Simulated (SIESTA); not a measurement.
Crystal: SiO2.

```
Si O
1.0
     5.06907    0.00000    0.00000
    -2.53454    4.38995    0.00000
     0.00000    0.00000    8.55849
Si O
4 8
Direct
  0.33333 0.66667 0.43713
  0.33333 0.66667 0.06287
  0.66667 0.33333 0.56287
  0.66667 0.33333 0.93713
  0.42126 0.00000 0.00000
  0.33333 0.66667 0.25000
  0.66667 0.33333 0.75000
  0.00000 0.57874 0.50000
  0.57874 0.57874 0.00000
  0.57874 0.00000 0.50000
  0.42126 0.42126 0.50000
  0.00000 0.42126 0.00000
```

The cell comes from a database or a generator and needn't be the stable form of this composition.

Base run:

* Program: SIESTA 5.4.2
* Functional: PBEsol
* Potentials or basis: PseudoDojo 0.4 standard (PBEsol files)
* Basis: DZP (energy shift 0.003 Ry)
* Grid cutoff: 800 Ry
* Energy shift: 0.003 Ry
* k mesh: 6 × 6 × 3
* Occupations: fermi-dirac, width 0.05 eV
* Spin: no spin polarisation

Its results: band gap on the k mesh 6.50 eV, indirect (least direct gap 6.53 eV); pressure 4.5 GPa; largest force 0.450 eV/Å.

Question: The run is repeated on the same cell with these changes: functional from PBEsol to LDA; potentials or basis from PseudoDojo 0.4 standard (PBEsol files) to PseudoDojo 0.4 standard (LDA files). What comes out?

Answer: Band gap on the k mesh 6.41 eV, indirect (least direct gap 6.43 eV); pressure 0.4 GPa; largest force 0.202 eV/Å.

Caveats: the basis of atomic orbitals isn't converged, which shifts pressures, moduli and gaps.

A k mesh can miss the band edges.

Not every run made on this cell is shown here.

Wall times with 12 atoms in the input: LDA band structure, 7.5 min; PBEsol band structure, 7.5 min. They ran on one thread of Intel Xeon at 2.5 GHz (Skylake/Cascade Lake). Launch command: `siesta SiO2.fdf > SiO2.out 2>&1`. Each time covers all that its run computed. The hosts were shared with other jobs, which can slow a run.
